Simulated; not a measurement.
# Debugging a calculation of CoSn$_{2}$

Intended: CoSn$_{2}$, PBEsol, plane waves and PAW. The input:

```yaml
crystal:
  lattice:
    - [-3.1825, 3.1825, 2.7285]
    - [3.1825, -3.1825, 2.7285]
    - [3.1825, 3.1825, -2.7285]
  atoms:
    - { symbol: Co, position: [0.25, 0.25, 0.0] }
    - { symbol: Co, position: [0.75, 0.75, 0.0] }
    - { symbol: Sn, position: [0.658, 0.158, 0.816] }
    - { symbol: Sn, position: [0.158, 0.342, 0.5], spin: 2.0 }
    - { symbol: Sn, position: [0.342, 0.842, 0.184] }
    - { symbol: Sn, position: [0.842, 0.658, 0.5] }
basis:
  ecutwfc: 420
kpoints:
  mp_grid: { grid: [8, 8, 8] }
hamiltonian:
  xc: pbesol
scf:
  occupations: { method: gaussian, width: 0.1 }
output:
  forces: true
  stress: true
  eigenvalues: true
  populations: true
magnetization:
  spin_polarized: false
```

Command:

```bash
dft run input.yaml --threads 1 --pin off --max-ram 2560MiB --backend cpu --events-out ev --progress --plain --runs-dir out
```

Output, shortened:

```text
Error: inconsistent input (magnetization.spin_polarized): false but per-atom `spin:`, `per_species`, `initial_magnetization`, `magnetic_field`, or `spin_locking` is set
```

Task: Why did this happen?

Result: The fault is starting moments without spin polarisation. Moments need two spin channels. The cure is the moments removed, as this run is meant to be without spin (a magnetic crystal would need spin polarisation switched on instead).

The change to the input:

```diff
 crystal:
   atoms:
-    - { symbol: Sn, position: [0.158, 0.342, 0.5], spin: 2.0 }
+    - { symbol: Sn, position: [0.158, 0.342, 0.5] }
-magnetization:
-  spin_polarized: false
```

The mended run converges, with a pressure of -4.09 GPa, a largest force of 0.873 eV/Å, no gap.

The mended run took 19 s on 1 thread of Intel(R) Xeon(R) Platinum 8488C (Sapphire Rapids) (shared host), peak memory 0.57 GiB.